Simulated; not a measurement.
A relaxed cell of Ti₂C is given with its symmetry left out. The cell was found from a structure generator's guess, not taken from experiment.

The calculation used DFT PBE, scalar-relativistic, plane waves, PAW. Cutoff 420 eV, Γ-centred mesh, Gaussian smearing, no spin polarisation.

```xyz
3
Lattice="3.7576 0.0000 0.0000 0.0000 3.7576 0.0000 0.0000 0.0000 2.8055" Properties=species:S:1:pos:R:3 pbc="T T T"
Ti    1.8788    0.0000    1.9852
Ti    0.0000    1.8788    0.8202
C     1.8788    1.8788    0.0000
```

Formation energies are uncorrected and refer to the elements' standard structures at the same level.

Q: What space group does it have?

A: P-4m2 (No. 115). Conventional cell: a = 3.758 Å, c = 2.805 Å. Ti has 2 C at 2.05 Å, 2 C at 2.73 Å, 6 Ti at 2.81–2.90 Å and 4 Ti at 3.12 Å; C is surrounded by 4 Ti at 2.05 Å.

Q: How far does it lie from the elements in energy?

A: −0.18 eV/atom.

Q: Is it a metal?

A: Yes, bands cross the Fermi level on the 12×12×16 mesh.

The last run used a 12×12×16 mesh (in the run's order of axes) for its 3-atom cell and Gaussian smearing of 0.10 eV. The reference form of C is held partly by dispersion forces, which this level lacks. A structure relaxed within its symmetry needn't be a true minimum. Another cell of Ti2C relaxed alike, in Fd-3m (a Materials Project cell), lies 0.49 eV/atom lower, so this cell isn't the stable form at this level.

Wall-clock times, where recorded: PBE single point (2 runs, 3 to 6 atoms), 8.1 to 10 s each; PBE cell relaxation (3 runs, 3 to 12 atoms), 76 s to 2.8 min each. They ran on one thread of Intel Xeon Platinum 8259CL (Skylake/Cascade Lake). The times give a sense of scale, and aren't a controlled comparison. The hosts were shared, and the program was a development build.
